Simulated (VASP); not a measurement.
A run of VASP 6.6.1 is set up as follows.

Contents of INCAR:

```
SYSTEM = MgF2
PREC = Accurate
ENCUT = 520
EDIFF = 1E-6
ISMEAR = 0
SIGMA = 0.02
LREAL = .FALSE.
LASPH = .TRUE.
NELM = 100
ALGO = Normal
ISIF = 2
LWAVE = .FALSE.
LCHARG = .FALSE.
METAGGA = R2SCAN
LMIXTAU = .TRUE.
NBANDS = 44
```

File KPOINTS:

```
regular mesh
0
G
  4 4 4
  0 0 0
```

The input POSCAR:

```
MgF2
1.0
    4.9368700000      0.0000000000      0.0000000000
    0.0000000000      4.9368700000      0.0000000000
    0.0000000000      0.0000000000      4.9368700000
Mg F
4 8
Direct
    0.0000000000      0.5000000000      0.5000000000
    0.5000000000      0.5000000000      0.0000000000
    0.5000000000      0.0000000000      0.5000000000
    0.0000000000      1.0000000000      0.0000000000
    0.3404000000      0.1596000000      0.8404000000
    0.1596000000      0.8404000000      0.3404000000
    0.8404000000      0.3404000000      0.1596000000
    0.6596000000      0.6596000000      0.6596000000
    0.3404000000      0.3404000000      0.3404000000
    0.1596000000      0.6596000000      0.8404000000
    0.8404000000      0.1596000000      0.6596000000
    0.6596000000      0.8404000000      0.1596000000
```

Contents of KPOINTS_OPT:

```
path GXMGRX,MR
15
line-mode
reciprocal
 0.0000000000  0.0000000000  0.0000000000  G
 0.0000000000  0.5000000000  0.0000000000  X

 0.0000000000  0.5000000000  0.0000000000  X
 0.5000000000  0.5000000000  0.0000000000  M

 0.5000000000  0.5000000000  0.0000000000  M
 0.0000000000  0.0000000000  0.0000000000  G

 0.0000000000  0.0000000000  0.0000000000  G
 0.5000000000  0.5000000000  0.5000000000  R

 0.5000000000  0.5000000000  0.5000000000  R
 0.0000000000  0.5000000000  0.0000000000  X

 0.5000000000  0.5000000000  0.0000000000  M
 0.5000000000  0.5000000000  0.5000000000  R
```

Potentials or basis: VASP PAW PBE potentials, release 64 (Mg, F).

Command:

```sh
$ cat potpaw_PBE.64/Mg/POTCAR potpaw_PBE.64/F/POTCAR > POTCAR
$ mpirun -np 1 vasp_std > vasp.out
```

(1) Predict the largest force.

(2) Estimate the band gap along the path.

(3) Predict the pressure.

## Answers

(1) 0.008 eV/Å.

(2) 7.98 eV, direct.

(3) -1.4 GPa.

Caveat: the PAW data sets were made with another functional, which shifts forces and pressure a little.

Time and hardware: the r2SCAN band structure behind this (12 atoms in its input) took 9.8 min on one MPI rank of AMD EPYC 9R45 (Zen 5). The host was shared with other jobs.
